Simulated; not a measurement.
# Run on SmP (Fm-3m) — spin–orbit coupling, moments along [001]

All numbers below come from DFT, PBE, all-electron LAPW, Dirac equation with spin-orbit coupling.

Command: `dft run input.yaml --threads 3 --pin off --max-ram 6144MiB --backend cpu --events-out ev --progress --plain --runs-dir out`

The folder start holds the state saved by an earlier run of the same cell, from which the iterations begin.

```yaml
crystal:
  lattice:
    - [0.0, 2.88, 2.88]
    - [2.88, 0.0, 2.88]
    - [2.88, 2.88, 0.0]
  atoms:
    - { symbol: Sm, position: [0.0, 0.0, 0.0], spin: 5.2, spin_axis: [0.0, 0.0, 1.0] }
    - { symbol: P, position: [0.5, 0.5, 0.5], spin: 0.2, spin_axis: [0.0, 0.0, -1.0] }
magnetization:
  noncollinear: true
  spin_orbit: true
kpoints:
  mp_grid: { grid: [7, 7, 7] }
scf:
  occupations: { method: fermi_dirac, width: 0.05 }
  convergence: { dr2_threshold: 1.0e-08 }
  max_iter: 60
hamiltonian:
  xc: pbe
  pseudopotentials: { kind: all_electron, lapw: { basis_error: 0.00025 } }
output:
  eigenvalues: false
  hubbard: { sites: [{ species: Sm, l: f }] }
checkpoint:
  write: state
  compress: false
  write_every: 100000
  read: start
```

The program prints:

```
Warning: checkpoint.read: spin treatment differs: saved collinear, current noncollinear; the saved charge density seeds this run and the saved magnetisation is carried along the axis that this deck's starting moments share; the saved density holds an absolute magnetisation of 5.8e0 μB; saved orbitals and DFT+U occupations are not carried
settings of this run that can trade accuracy for cost: output.eigenvalues: false. Do not mix this run's numbers with those of runs without the same settings; the input reference describes each key
Sm: projections on atomic orbitals take those of the free atom 1s2 2s2 2p6 3s2 3p6 3d10 4s2 4p6 4d10 4f6 5s2 5p6 5d0 6s2, of charge +0.00 (hamiltonian.pseudopotentials.projection_atoms)
P: projections on atomic orbitals take those of the free atom 1s2 2s2 2p6 3s2 3p3, of charge +0.00 (hamiltonian.pseudopotentials.projection_atoms)
LAPW: plane waves up to 7.602 Å⁻¹, error target 2.5e-4 eV per atom; Dirac's equation on spinors; P in spheres of 1.230 Å, 13 of its electrons in bands; Sm in spheres of 1.650 Å, 32 of its electrons in bands (how accurate: hamiltonian.pseudopotentials.lapw.basis_error, Limitations)
band count auto-derived: 60 (N_el = 45.0; filled up to band 45; 54 by the electrons, moments and atoms)
Engine: dft
Pseudopotentials: kind: all_electron
Pseudopotential: Sm, LAPW, valence charge 32, lapw/all_electron/dirac/gaussian/Sm, Dirac's equation, gaussian nucleus
Pseudopotential: P, LAPW, valence charge 13, lapw/all_electron/dirac/gaussian/P, Dirac's equation, gaussian nucleus
Functional definition: PBE
  parameter kappa = 0.804
  parameter beta = 0.06672455060314922
  exchange = pbe_x(kappa = kappa, mu = beta*pi^2/3)
  correlation = pbe_c(beta = beta)
Crystal: 2 atoms, lattice volume = 47.776 Å³
Basis set: ecut = 220.19802800669441 eV, 339 PW (Γ), exchange–correlation at level 2
Bands: 60, of which v1, the nominal top of the filled ones, is band 45 counted from 1 (44 counted from 0)
Symmetry: 8 space group operations + 8 with time reversal
Magnetic group: BNS 139.537 (UNI 1197), of the structure as read, at distance tolerance 3.6e-5 Å
k-points: 40 of 343 (time reversal used)
Non-local potential: Sm, projectors of the file, none
Non-local potential: P, projectors of the file, none
Initial density: read from a saved state, or passed on in memory by an earlier SCF of this step, an earlier step, the calling program or the single point that the run made first
Starting moments: Σ|m| = 5.4 μB on 2 of 2 sites; this step starts from the density that it was given
Initial wavefunctions: plane waves of lowest kinetic energy (no species holds an atomic orbital)
Functional: x = pbe(κ = 0.804, μ = 0.2195149727645171), c = pbe(β = 0.06672455060314922)
iter 1 solved again at ethr=1.76e-5 eV; its pass at ethr=1.00e-1 eV (dr2=7.92e-3 eV) is discarded
SCF iter   1: F=—  HF=-293239.267541 eV  |F-HF|=—  |Δ(HF+E_count)|=         —  Δρ=3.04e-3  dr2=7.78e-3  dr2_m=3.79e-4  ethr=1.76e-5  |M|=5.14e0 ∫|m|=5.59e0 μB  β_m=0.30  ⟨swp⟩=3.5  Hψ=16236  notcnv=0
the basis was enlarged: its passes take 99.0 MiB over the memory plan, 3 of 3 planned eigensolver slots
preconditioner: auto → Kerker (q_TF=auto, 2.701 Å⁻¹)  [metal: Δε(μ)=0.002 eV  Ē_g=10.557 eV  σ=0.050 eV  W_gap=0.01  n_scr=14 (ndim 8)  ℏωp=23.4 eV  f_vac=0.006  D(μ)=9.19/eV (n_scr^D=168)]
spin=Noncollinear: Kerker preconditioning applied to the charge; magnetization (m_x, m_y, m_z) channels mix plain (no charge-response kernel on spin).
SCF iter   2: F=—  HF=-293239.240185 eV  |F-HF|=—  |Δ(HF+E_count)|=   2.74e-2  Δρ=6.73e-3  dr2=4.36e-2  dr2_m=3.97e-3  ethr=1.73e-5  |M|=4.98e0 ∫|m|=5.40e0 μB  β_m=0.28  ⟨swp⟩=2.9  Hψ=7381  notcnv=0
SCF iter   3: F=—  HF=-293239.221862 eV  |F-HF|=—  |Δ(HF+E_count)|=   1.83e-2  Δρ=8.36e-3  dr2=6.92e-2  dr2_m=4.10e-3  ethr=1.73e-5  |M|=5.28e0 ∫|m|=5.72e0 μB  β_m=0.22  ⟨swp⟩=3.0  Hψ=7680  notcnv=0
SCF iter   4: F=—  HF=-293239.183803 eV  |F-HF|=—  |Δ(HF+E_count)|=   3.81e-2  Δρ=3.11e-3  dr2=8.65e-3  dr2_m=1.06e-3  ethr=1.73e-5  |M|=5.03e0 ∫|m|=5.48e0 μB  β_m=0.11  ⟨swp⟩=2.4  Hψ=7131  notcnv=0
SCF iter   5: F=—  HF=-293239.172196 eV  |F-HF|=—  |Δ(HF+E_count)|=   1.16e-2  Δρ=1.75e-3  dr2=2.15e-3  dr2_m=3.34e-4  ethr=1.73e-5  |M|=5.05e0 ∫|m|=5.51e0 μB  β_m=0.49  ⟨swp⟩=2.0  Hψ=6992  notcnv=0
iter 6 solved again at ethr=7.68e-8 eV; its pass at ethr=4.78e-6 eV (dr2=3.45e-5 eV) is discarded
SCF iter   6: F=—  HF=-293239.170187 eV  |F-HF|=—  |Δ(HF+E_count)|=   2.01e-3  Δρ=2.70e-4  dr2=3.45e-5  dr2_m=8.04e-6  ethr=7.68e-8  |M|=5.07e0 ∫|m|=5.53e0 μB  β_m=0.57  ⟨swp⟩=2.0  Hψ=11799  notcnv=0
SCF iter   7: F=—  HF=-293239.173522 eV  |F-HF|=—  |Δ(HF+E_count)|=   3.33e-3  Δρ=1.34e-3  dr2=1.40e-3  dr2_m=1.98e-4  ethr=7.68e-8  |M|=5.09e0 ∫|m|=5.56e0 μB  β_m=0.78  ⟨swp⟩=3.0  Hψ=7571  notcnv=0  recentre
SCF iter   8: F=—  HF=-293239.173842 eV  |F-HF|=—  |Δ(HF+E_count)|=   3.20e-4  Δρ=2.55e-4  dr2=1.77e-5  dr2_m=7.15e-6  ethr=7.68e-8  |M|=5.07e0 ∫|m|=5.53e0 μB  β_m=0.89  ⟨swp⟩=3.0  Hψ=7462  notcnv=0
SCF iter   9: F=—  HF=-293239.174324 eV  |F-HF|=—  |Δ(HF+E_count)|=   4.82e-4  Δρ=1.91e-4  dr2=2.28e-5  dr2_m=3.04e-6  ethr=3.93e-8  |M|=5.07e0 ∫|m|=5.53e0 μB  β_m=0.95  ⟨swp⟩=3.0  Hψ=7444  notcnv=0
[...]
SCF iter  18: F=-293239.174887 eV  HF=-293239.175767 eV  |F-HF|=8.81e-4  |Δ(HF+E_count)|=   7.26e-4  Δρ=3.67e-4  dr2=1.32e-4  dr2_m=1.27e-5  ethr=1.90e-8  |M|=5.06e0 ∫|m|=5.51e0 μB  β_m=0.97  ⟨swp⟩=3.0  Hψ=7877  notcnv=0  recentre
SCF iter  19: F=-293239.174608 eV  HF=-293239.176636 eV  |F-HF|=2.03e-3  |Δ(HF+E_count)|=   8.69e-4  Δρ=4.44e-4  dr2=1.87e-4  dr2_m=1.40e-5  ethr=1.90e-8  |M|=5.06e0 ∫|m|=5.51e0 μB  β_m=0.97  ⟨swp⟩=3.0  Hψ=7952  notcnv=0  recentre
SCF iter  20: F=-293239.173350 eV  HF=-293239.176624 eV  |F-HF|=3.27e-3  |Δ(HF+E_count)|=   1.28e-5  Δρ=5.73e-4  dr2=3.09e-4  dr2_m=2.52e-5  ethr=1.90e-8  |M|=5.08e0 ∫|m|=5.54e0 μB  β_m=0.97  ⟨swp⟩=3.0  Hψ=7557  notcnv=0  recentre
SCF iter  21: F=-293239.176214 eV  HF=-293239.176498 eV  |F-HF|=2.84e-4  |Δ(HF+E_count)|=   1.25e-4  Δρ=1.95e-4  dr2=3.95e-5  dr2_m=2.44e-6  ethr=1.90e-8  |M|=5.06e0 ∫|m|=5.52e0 μB  β_m=0.98  ⟨swp⟩=3.0  Hψ=7585  notcnv=0
SCF iter  22: F=-293239.176408 eV  HF=-293239.176493 eV  |F-HF|=8.58e-5  |Δ(HF+E_count)|=   4.80e-6  Δρ=8.52e-5  dr2=6.79e-6  dr2_m=6.68e-7  ethr=1.90e-8  |M|=5.07e0 ∫|m|=5.52e0 μB  β_m=0.92  ⟨swp⟩=2.1  Hψ=7064  notcnv=0
SCF iter  23: F=-293239.176461 eV  HF=-293239.176494 eV  |F-HF|=3.24e-5  |Δ(HF+E_count)|=   3.17e-7  Δρ=6.08e-5  dr2=3.45e-6  dr2_m=2.59e-7  ethr=1.51e-8  |M|=5.07e0 ∫|m|=5.52e0 μB  β_m=0.83  ⟨swp⟩=2.0  Hψ=7058  notcnv=0
SCF iter  24: F=-293239.176490 eV  HF=-293239.176494 eV  |F-HF|=3.43e-6  |Δ(HF+E_count)|=   1.55e-7  Δρ=1.81e-5  dr2=3.02e-7  dr2_m=2.57e-8  ethr=7.66e-9  |M|=5.07e0 ∫|m|=5.52e0 μB  β_m=0.91  ⟨swp⟩=2.0  Hψ=7058  notcnv=0
SCF iter  25: F=-293239.176494 eV  HF=-293239.176494 eV  |F-HF|=4.23e-8  |Δ(HF+E_count)|=   5.97e-7  Δρ=1.76e-6  dr2=1.43e-9  dr2_m=2.67e-10  ethr=6.70e-10  |M|=5.07e0 ∫|m|=5.52e0 μB  β_m=0.96  ⟨swp⟩=2.1  Hψ=7064  notcnv=0
iter 26 did not close the SCF: its close was put off for a basis of augmented plane waves that was refined there (scf_convergence_deferred on its scf_iter line)
SCF iter  26: F=-293239.176494 eV  HF=-293239.176494 eV  |F-HF|=1.75e-10  |Δ(HF+E_count)|=   6.11e-9  Δρ=8.60e-7  dr2=6.85e-10  dr2_m=4.75e-13  ethr=9.88e-12 (applied; sched 3.17e-12)  |M|=5.07e0 ∫|m|=5.52e0 μB  β_m=0.98  ⟨swp⟩=2.0  Hψ=7060  notcnv=0
SCF iter  27: F=-293239.176615 eV  HF=-293239.176615 eV  |F-HF|=4.46e-7  |Δ(HF+E_count)|=         —  Δρ=4.83e-7  dr2=2.67e-10  dr2_m=5.58e-12  ethr=9.88e-12 (applied; sched 1.52e-12)  |M|=5.07e0 ∫|m|=5.52e0 μB  β_m=0.98  ⟨swp⟩=2.0  Hψ=7058  notcnv=0
the basis was enlarged: its passes take 189.0 MiB over the memory plan, 3 of 3 planned eigensolver slots
SCF iter  28: F=—  HF=-293239.176615 eV  |F-HF|=—  |Δ(HF+E_count)|=   5.25e-7  Δρ=4.76e-6  dr2=2.27e-8  dr2_m=1.53e-9  ethr=9.94e-12 (applied; sched 1.00e-12)  |M|=5.07e0 ∫|m|=5.52e0 μB  β_m=0.98  ⟨swp⟩=2.1  Hψ=7064  notcnv=0
SCF iter  29: F=—  HF=-293239.176615 eV  |F-HF|=—  |Δ(HF+E_count)|=   1.50e-8  Δρ=1.18e-6  dr2=1.42e-9  dr2_m=8.14e-11  ethr=9.88e-12 (applied; sched 1.00e-12)  |M|=5.07e0 ∫|m|=5.52e0 μB  β_m=0.98  ⟨swp⟩=2.0  Hψ=7058  notcnv=0
SCF iter  30: F=-293239.176615 eV  HF=-293239.176615 eV  |F-HF|=7.57e-10  |Δ(HF+E_count)|=  1.16e-10  Δρ=3.08e-7  dr2=4.40e-11  dr2_m=1.04e-11  ethr=9.88e-12 (applied; sched 1.00e-12)  |M|=5.07e0 ∫|m|=5.52e0 μB  ⟨swp⟩=2.0  Hψ=7058  notcnv=0
at 3 of the mixer's solves, the last at iteration 16, it left a direction of its history that read negative out of its fit and stepped the other way along it
SCF 1 converged in 30 iterations: F = -293239.176615 eV  dr2 = 4.40e-11
WARN: this state was not checked for a lower one beside it: the run's test of it (scf.lower_state_search) could not run behind this SCF: none is made under non-collinear spin (noncollinear)
SCF converged after 30 iterations
Magnetization: |M| = 5.0658 μB,  M = (-0.0000, -0.0000, +5.0658) μB
Absolute magnetization: 5.5224 μB (∫|m|)
  site 0: m = (+0.0000, +0.0000, +5.2530) μB, |m| = 5.2530 μB  (R = 1.65 Å)
  site 1: m = (+0.0000, +0.0000, -0.1884) μB, |m| = 0.1884 μB  (R = 1.23 Å)
Free energy (F): -293239.176615 eV
Harris-Foulkes:  -293239.176615 eV  (|F-HF|=7.57e-10)
Internal energy: -293239.097508 eV  (E = F + TS)
E sigma→0 (E₀):  -293239.137061 eV
Entropy (-TS):   -0.079107 eV (-39.554 meV/atom)
Fermi energy:    12.264773 eV
--- Per-component energies (eV) ---
  E_band       = -3416.693939
  E_kinetic    = 317171.086926
  E_xc         = -7070.844281
  E_electrostatic = -603339.340153  (all electrons and nuclei)
  E_smearing   = -0.079107  (= −TS)
  E_closure    = 0.000000  (closes the sum)
  E_atoms      = -293222.725882  (free atoms, spherical and without spin; not in F)
  Σ components = -293239.176615   (vs F -293239.176615, Δ=0.00e0)
  Basis errors (estimates in eV, not in F): energy 1.0e-4 per atom: plane waves 9.3e-5 (5.0e-5 summed), levels above the bands 8.8e-35, relativity 8.3e-9, radial functions 1.2e-5, core shells 1.6e-7; eigenvalues (radial functions only) 3.5e-7; not estimated: angular momenta, meshes, grids; target (lapw.basis_error) 2.5e-4; muffin-tin radii P 1.230 Å, Sm 1.650 Å
--- Occupation matrices: 1 shell (Löwdin-built; ε = 2.00e-2, provisional) ---
  Sm0 f_4F: site group Oh (m-3m)
  Sm0 f_4F spinor Tr n = 5.4484  λ = 0.001 0.007 0.007 0.007 0.015 0.016 0.017 0.390 0.528 0.606 0.932 0.973 0.974 0.975  [7× xz2 0.14 (T2u 0.43) G3/2u(0.56) | z3 1.00 (T1u 1.00) G3/2u(0.70) | x(x2-3y2) 0.49 (T1u 0.73) G3/2u(0.52) | xyz 0.62 (A2u 0.62) E5/2u(0.73) | x(x2-3y2) 0.25 (T1u 0.98) G3/2u(0.98) | 3× xz2 0.25 (T2u 0.77) G3/2u(0.53)]
  Tr n, λ and their labels are of the run-group-symmetrised matrices; stabiliser: 16 of 96 elements of G0×{1,Θ} (closed), max defect 2.8e-15 at τ = 4.2e-3
settings of this run that can trade accuracy for cost: output.eigenvalues: false. Do not mix this run's numbers with those of runs without the same settings; the input reference describes each key
```

Site moments (μB): Sm1 (0.00, 0.00, 5.25); P2 (0.00, 0.00, -0.19). Cell moment 5.07 μB.

Without U a semilocal functional puts the f levels too near the Fermi level, which can change moments and the order of magnetic states; site and cell moments are spin moments. In at least one run the program's final test of stability wasn't made or came to no verdict. With open f shells a run can end in a state that isn't the lowest. The state reached may lie above the lowest one, so it isn't offered as the ground state. None of this fixes the real material's magnetic order: only patterns that fit the cell were computed, at zero temperature, with a functional that can overstate moments.

It took 2.8 min on 3 threads of Arm Neoverse V1 (shared host), peak memory 0.81 GiB.
